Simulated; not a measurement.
VS2 (P-3m1): majority and minority states

```yaml
crystal:
  lattice:
    - [3.26967, 0.00000, 0.00000]
    - [-1.63483, 2.83161, 0.00000]
    - [0.00000, 0.00000, 5.93307]
  atoms:
    - { symbol: V, position: [0.00000, 0.00000, 0.00000] }
    - { symbol: S, position: [0.66667, 0.33333, 0.76062] }
    - { symbol: S, position: [0.33333, 0.66667, 0.23938] }
```

Geometry: a structure from the Materials Project; nothing is relaxed.

Settings: PBE, 9×9×5 k mesh, Fermi–Dirac smearing of 0.05 eV. LAPW is all-electron LAPW. Site moments are integrated in spheres about the atoms. Start moments (μB): V1 -2. DFT+U (Dudarev's form): U = 3.0 eV on V d.

Problem. Give the density of states by spin, smoothed by a Gaussian of 0.15 eV.

Solution. 
| E − E_F (eV) | majority (states/eV/cell) | minority (states/eV/cell) |
| --- | --- | --- |
| -7.00 | 0.00 | 0.00 |
| -6.60 | 0.00 | 0.00 |
| -6.20 | 0.04 | 0.00 |
| -5.80 | 0.49 | 0.14 |
| -5.40 | 0.98 | 0.59 |
| -5.00 | 1.45 | 1.25 |
| -4.60 | 1.33 | 1.79 |
| -4.20 | 1.21 | 0.65 |
| -3.80 | 1.32 | 0.81 |
| -3.40 | 1.74 | 1.40 |
| -3.00 | 1.53 | 2.34 |
| -2.60 | 1.16 | 1.58 |
| -2.20 | 1.33 | 1.39 |
| -1.80 | 1.27 | 1.24 |
| -1.40 | 1.57 | 0.84 |
| -1.00 | 1.46 | 0.51 |
| -0.60 | 0.50 | 0.24 |
| -0.20 | 0.04 | 0.09 |
| 0.20 | 2.57 | 0.00 |
| 0.60 | 2.39 | 0.14 |
| 1.00 | 0.06 | 0.97 |
| 1.40 | 0.00 | 1.47 |
| 1.80 | 0.33 | 2.41 |
| 2.20 | 1.40 | 0.37 |
Site moments (μB): V1 -1.30, S2 0.15, S3 0.15. Cell moment -1.02 μB.

Löwdin populations of d and f shells (filled inner shells left out):

| shell | up | down |
| --- | --- | --- |
| V1 3d | 1.11 | 2.56 |

These are results for the start and cell typed. The real compound can order otherwise, in a larger cell, or not at all, since semilocal functionals at zero temperature often overstate magnetism.

The run behind this (3 atoms in its input) took 3.1 min of wall time on 2 threads of Arm Neoverse V1, with a peak memory of 1.3 GiB. Command: `dft run input.yaml --threads 2 --pin off --max-ram 6144MiB --backend cpu --events-out ev --progress --plain --runs-dir out`. The host was shared, and the program was a development build.
